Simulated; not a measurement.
H2S on a (110) slab of Hf (Im-3m (No. 229)), 3 planes, outer planes Hf (top) and Hf (bottom), 1 a cell of 34.7 Å², relaxed and still whole (its atoms last):

```xyz
15
Lattice="6.0703 0.0000 0.0000 -2.0234 5.7232 0.0000 0.0000 0.0000 23.9331" Properties=species:S:1:pos:R:3 pbc="T T T"
Hf    1.0117    1.4308    8.0000
Hf    0.0000    4.2924    8.0000
Hf    4.0469    1.4308    8.0000
Hf    3.0352    4.2924    8.0000
Hf    2.1352    3.0331   10.5119
Hf    2.8860    0.1127   10.3677
Hf   -0.8625    2.7489   10.3677
Hf   -0.1118   -0.1715   10.5119
Hf    3.0352    4.2924   13.2040
Hf    4.0469    1.4308   12.7787
Hf    0.0000    4.2924   12.7601
Hf    1.0117    1.4308   12.6691
S     3.0352    4.2924   15.7457
H     2.6224    3.3869   16.6764
H     3.4480    5.1979   16.6764
```

These are results of DFT PBE+D3(BJ), scalar-relativistic, plane waves, PAW, not measurements. Plane waves to 420 eV, a k mesh through Γ of 3×3×1 on the computed 15-atom cell and Gaussian smearing (0.10 eV); no spin polarisation. A dipole correction removes the field between periodic images along c.

It binds with 0.80 eV a molecule against the clean slab and the free molecule (no zero-point or thermal terms); its shortest contact is S–Hf 2.54 Å. Take first-order desorption with no barrier to adsorption, no reaction on the face and an assumed prefactor of 10^13 s⁻¹.

(1) How long does a molecule stay at 400 K?

(2) Where does its peak lie in a desorption experiment heated at 2 K/s?

(3) Another start (flat) ends as H + H + S with E_ads = -6.76 eV (negative is bound). What does this add?

## Answers

(1) τ = ν⁻¹·exp(E/k_BT) with k_BT = 0.0345 eV: E/k_BT = 23.2, so τ ≈ 1×10^-3 s. At about one hit a site a second (10⁻⁶ mbar) the coverage is near τ × 1 s⁻¹, so a layer needs roughly 8×10^-4 mbar.

(2) The peak obeys E/(k_B·T_p²) = (ν/β)·exp(−E/k_BT_p). Solving gives T_p ≈ 295 K (E/k_BT_p = 31.5). An error of 0.1 eV in E moves it by about 37 K, and larger molecules have larger prefactors, which lowers it.

(3) The reacted state lies 5.96 eV below the whole molecule, and a relaxation reached it with no barrier from that start. The whole molecule may then be a precursor, and τ and T_p above hold only if it doesn't react first.

The reference crystal is the bcc form of Hf, which isn't its usual structure.

Wall times, where recorded: PBE+D3(BJ) cell relaxation, 3.6 s on 4 threads; PBE+D3(BJ) single point (3 runs, 3 to 15 atoms), 1.6 to 35 s each on 4 threads; PBE+D3(BJ) relaxation (5 runs, 3 to 15 atoms), 29 s to 22 min each on 1 to 4 threads. They ran on Arm Neoverse V1 (where recorded). Launch command of the longest: `dft run input.yaml --threads 4 --pin off --max-ram 10240MiB --backend cpu --events-out ev --progress --plain --runs-dir out`. This isn't a like-for-like benchmark. Some hosts were shared, and the program was a development build.
